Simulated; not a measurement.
## Structures of ScIr2: which is lowest?

Plane-wave DFT with scalar-relativistic PAW potentials, cutoff 420 eV, Γ-centred meshes chosen by cell and gap, Gaussian smearing with energies taken to zero width. Every cell was relaxed (cell and atoms) in a run of its own, within the symmetry of its start. Functional: PBE.

Relaxed structures (starts from databases or built by putting these elements on another compound's sites):
A. Immm, 3 atoms in the computed cell, a = 2.889 Å, b = 4.513 Å, c = 8.230 Å; sites (symmetry × multiplicity) Sc mmm × 2, Ir mm2 × 4; start: built
B. Fd-3m, 6 atoms in the computed cell, a = 7.403 Å; sites (symmetry × multiplicity) Sc -43m × 8, Ir .-3m × 16; start: database
C. P6/mmm, 3 atoms in the computed cell, a = 4.404 Å, c = 2.974 Å; sites (symmetry × multiplicity) Sc 6/mmm × 1, Ir -6m2 × 2; start: built
D. R-3m, 3 atoms in the computed cell, a = 2.907 Å, c = 19.740 Å; sites (symmetry × multiplicity) Sc -3m × 3, Ir 3m × 6; start: built

**Question.** Rank them by energy. Could pressure change the order?

**Answer.**
| structure | group | E − E(lowest) (meV/atom) | V (Å³/atom) | gap on mesh (eV) |
| --- | --- | --- | --- | --- |
| B | Fd-3m | 0.0 | 16.91 | 0.00 |
| C | P6/mmm | 184 | 16.66 | 0.00 |
| A | Immm | 375 | 17.88 | 0.00 |
| D | R-3m | 466 | 16.05 | 0.00 |

B is lowest, 184 meV/atom under C. D is denser by 0.85 Å³/atom, so pressure favours it: ΔE/ΔV, with ΔE in eV and 1 eV/Å³ = 160.2 GPa, gives about 88 GPa for equal enthalpy if both cells were rigid; at such pressures compression changes ΔV much, so this is a scale only. Other structures may lie lower than all of these, and vibrations aren't counted.

Spin-orbit coupling is left out, which matters for the bands of heavy elements.

Cost: 4 timed runs behind this (PBE cell relaxation; inputs of 3 to 6 atoms) took 45 s to 9.8 min of wall time each, on one thread of Intel Xeon Platinum 8259CL (Skylake/Cascade Lake) or Intel Xeon Platinum 8375C (Ice Lake). Launch command: `dft run input.yaml --threads 1 --pin off --max-ram 2560MiB --backend cpu --events-out ev --progress --plain --runs-dir out`. The hosts were shared, and the program was a development build.
